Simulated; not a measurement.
A plane-wave DFT run (scalar-relativistic PAW potentials unless the input names others): input and command.

```yaml
crystal:
  lattice:
    - [3.8109987816, 0.0, 0.0]
    - [-1.9054993908, 3.3004217586, 0.0]
    - [0.0, 0.0, 6.234]
  atoms:
    - { symbol: Zn, position: [0.431732735, 0.6666666667, 0.0] }
    - { symbol: Zn, position: [0.7650660684, 0.3333333333, 0.5] }
    - { symbol: S, position: [0.3333333333, 0.6666666667, 0.385] }
    - { symbol: S, position: [0.6666666667, 0.3333333333, 0.885] }
basis:
  ecutwfc: "30 meV"
kpoints:
  mp_grid: { grid: [12, 12, 6] }
hamiltonian:
  xc: lda
scf:
  occupations: { method: gaussian, width: 0.05 }
  max_iter: 100
output:
  forces: true
  eigenvalues: true
  stress: true
```

```bash
dft run input.yaml --threads 1 --pin off --max-ram 2560MiB --backend cpu --events-out ev --progress --plain --runs-dir out
```

What is wrong with this input?

The program refuses it, because of a cutoff in the wrong unit (basis.ecutwfc: 420 → "30 meV"). With the sound run's settings it is accepted.

Abridged log:
```
Error: inconsistent input (basis.ecutwfc, kpoints): the smallest per-k basis holds n_pw = 0 plane waves (k-point 1, counted from 0 among those solved) but the deck needs at least 19 band(s) per channel, and no run solves more bands than the smallest per-k basis has plane waves; raise basis.ecutwfc until the smallest per-k basis, which caps the automatic band count, holds at least 19 plane waves
```